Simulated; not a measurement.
## WS2 with iodine replacing S — gradients around a point defect

Defect: iodine replacing S, cell charge +1, 36 atoms; a supercell of WS2 (space group P6_3/mmc) built from a structure deposited in the COD, with the ions relaxed around the defect (PBE).

```
W I S
1.0
     6.36000    0.00000    0.00000
    -4.77000    8.26188    0.00000
     0.00000    0.00000   12.50000
W I S
12 1 23
Direct
  0.16671 0.22224 0.24765
  0.16619 0.55578 0.24742
  0.16633 0.88838 0.24738
  0.66724 0.22297 0.24707
  0.66756 0.55581 0.24747
  0.66615 0.88820 0.24741
  0.33570 0.10819 0.75399
  0.33739 0.44977 0.75361
  0.33252 0.77729 0.75608
  0.82635 0.10791 0.75386
  0.83282 0.44392 0.75476
  0.83492 0.77936 0.75541
  0.16678 0.22235 0.59421
  0.16576 0.55892 0.62930
  0.16642 0.88521 0.62940
  0.66668 0.22232 0.62878
  0.67333 0.56002 0.62919
  0.66085 0.88451 0.62928
  0.33306 0.11118 0.12212
  0.33339 0.44441 0.12228
  0.33317 0.77761 0.12194
  0.83367 0.11107 0.12216
  0.83351 0.44473 0.12175
  0.83337 0.77771 0.12197
  0.16697 0.22271 0.87466
  0.16625 0.55434 0.88098
  0.16786 0.89006 0.88159
  0.66555 0.22068 0.88047
  0.66636 0.55590 0.88045
  0.66699 0.88976 0.88147
  0.33456 0.11045 0.37214
  0.33453 0.44602 0.37228
  0.33302 0.77755 0.37307
  0.83109 0.11035 0.37213
  0.83351 0.44464 0.37316
  0.83345 0.77769 0.37313
```

Sites (sets of like atoms) are named by element and the number of their first atom in this list.

The defect sits at fractional position (0.1668, 0.2223, 0.5942).

Method: Kohn–Sham DFT, PBE, plane waves and PAW, scalar-relativistic, 420 eV cutoff, Γ-centred 4×3×2 k-points, Fermi–Dirac smearing 0.01 eV, cell charge +1.

Conventions: |V_zz| ≥ |V_yy| ≥ |V_xx|, η = (V_xx − V_yy)/V_zz, C_Q = eQV_zz/h.

Moments used: Q(127I) = -688.2 mb; Q(33S) = -69.40 mb. A dash for C_Q marks nuclei without such a moment.

The last gradient column comes from a run on the pure host: its own cell of 6 atoms at the same lattice, PBE, 12×12×3 k-points, ions relaxed with PBE. Small differences can come from the two k-meshes.

(1) What gradients do the nuclei at and around the defect feel?

Answers

(1) The run is not spin-polarised.

```json
{"site": "I", "atoms alike": "1", "distance (Å)": "0.00", "to the next image (Å)": "6.36", "V_zz (10²¹ V/m²)": "11.56", "η": "0.05", "C_Q (MHz)": "-192", "V_zz (η) in the pure host": "S -4.57 (0.00)"}
{"site": "W10", "atoms alike": "1", "distance (Å)": "2.74", "to the next image (Å)": "5.23", "V_zz (10²¹ V/m²)": "-19.38", "η": "0.68", "C_Q (MHz)": "–", "V_zz (η) in the pure host": "-17.56 (0.00)"}
{"site": "W7", "atoms alike": "1", "distance (Å)": "2.74", "to the next image (Å)": "5.23", "V_zz (10²¹ V/m²)": "-19.51", "η": "0.68", "C_Q (MHz)": "–", "V_zz (η) in the pure host": "-17.56 (0.00)"}
{"site": "W8", "atoms alike": "1", "distance (Å)": "2.74", "to the next image (Å)": "6.87", "V_zz (10²¹ V/m²)": "-19.22", "η": "0.61", "C_Q (MHz)": "–", "V_zz (η) in the pure host": "-17.56 (0.00)"}
{"site": "S16", "atoms alike": "1", "distance (Å)": "3.21", "to the next image (Å)": "3.21", "V_zz (10²¹ V/m²)": "-4.74", "η": "0.06", "C_Q (MHz)": "7.95", "V_zz (η) in the pure host": "-4.57 (0.00)"}
{"site": "S14", "atoms alike": "1", "distance (Å)": "3.24", "to the next image (Å)": "5.52", "V_zz (10²¹ V/m²)": "-4.74", "η": "0.10", "C_Q (MHz)": "7.96", "V_zz (η) in the pure host": "-4.57 (0.00)"}
{"site": "S15", "atoms alike": "1", "distance (Å)": "3.25", "to the next image (Å)": "5.53", "V_zz (10²¹ V/m²)": "-4.67", "η": "0.11", "C_Q (MHz)": "7.84", "V_zz (η) in the pure host": "-4.57 (0.00)"}
{"site": "S18", "atoms alike": "1", "distance (Å)": "3.25", "to the next image (Å)": "5.49", "V_zz (10²¹ V/m²)": "-4.66", "η": "0.10", "C_Q (MHz)": "7.81", "V_zz (η) in the pure host": "-4.57 (0.00)"}
{"site": "S17", "atoms alike": "1", "distance (Å)": "3.25", "to the next image (Å)": "5.49", "V_zz (10²¹ V/m²)": "-4.80", "η": "0.10", "C_Q (MHz)": "8.06", "V_zz (η) in the pure host": "-4.57 (0.00)"}
{"site": "S32", "atoms alike": "1", "distance (Å)": "3.33", "to the next image (Å)": "7.17", "V_zz (10²¹ V/m²)": "-4.00", "η": "0.05", "C_Q (MHz)": "6.72", "V_zz (η) in the pure host": "-4.57 (0.00)"}
{"site": "S31", "atoms alike": "1", "distance (Å)": "3.34", "to the next image (Å)": "5.59", "V_zz (10²¹ V/m²)": "-3.99", "η": "0.04", "C_Q (MHz)": "6.70", "V_zz (η) in the pure host": "-4.57 (0.00)"}
{"site": "S34", "atoms alike": "1", "distance (Å)": "3.34", "to the next image (Å)": "5.59", "V_zz (10²¹ V/m²)": "-4.00", "η": "0.04", "C_Q (MHz)": "6.71", "V_zz (η) in the pure host": "-4.57 (0.00)"}
{"site": "W6", "atoms alike": "1", "distance (Å)": "5.38", "to the next image (Å)": "7.00", "V_zz (10²¹ V/m²)": "-17.55", "η": "0.01", "C_Q (MHz)": "–", "V_zz (η) in the pure host": "-17.56 (0.00)"}
{"site": "S21", "atoms alike": "1", "distance (Å)": "7.64", "to the next image (Å)": "7.65", "V_zz (10²¹ V/m²)": "-4.47", "η": "0.04", "C_Q (MHz)": "7.51", "V_zz (η) in the pure host": "-4.57 (0.00)"}
```

The nearest sites are listed, then the nearest (where missing) and the farthest of each element: 14 of 36 sites, with |V_zz| up to 18.29 on the others.

Against the pure host, among the host's own atoms, the gradient tensor moves most on W7 at 2.74 Å, by 17.09 along its most changed direction (V_zz from -17.56 to -19.51); on S21, the farthest listed (7.64 Å), it moves by 0.14.

The impurity has 3 W at 2.74 Å.

The defect repeats with the cell of 36 atoms, so it feels its images. S16 and S21 lie about as near to a second image as to the first, so V_zz and η there (zeros too) aren't those beside a lone defect. The shape of the repeated cell lowers the symmetry of the defect's site from 3m to 1, so η and the spread among like neighbours partly reflect the cell. A uniform background compensates the cell's charge. Without spin–orbit coupling the gradients at and beside I and W can be off by some per cent, at some sites by more.

Run times: of two timed runs behind this (inputs of 6 to 36 atoms), the shorter took 1.9 min of wall time and the longer 6.3 min, on 1 to 4 threads of Arm Neoverse N1 or Arm Neoverse V2. Launch command of the longer: `dft run input.yaml --threads 4 --pin off --max-ram 8192MiB --backend cpu --events-out ev --progress --plain --runs-dir out`. The machines were shared with other jobs. The program was a development build.
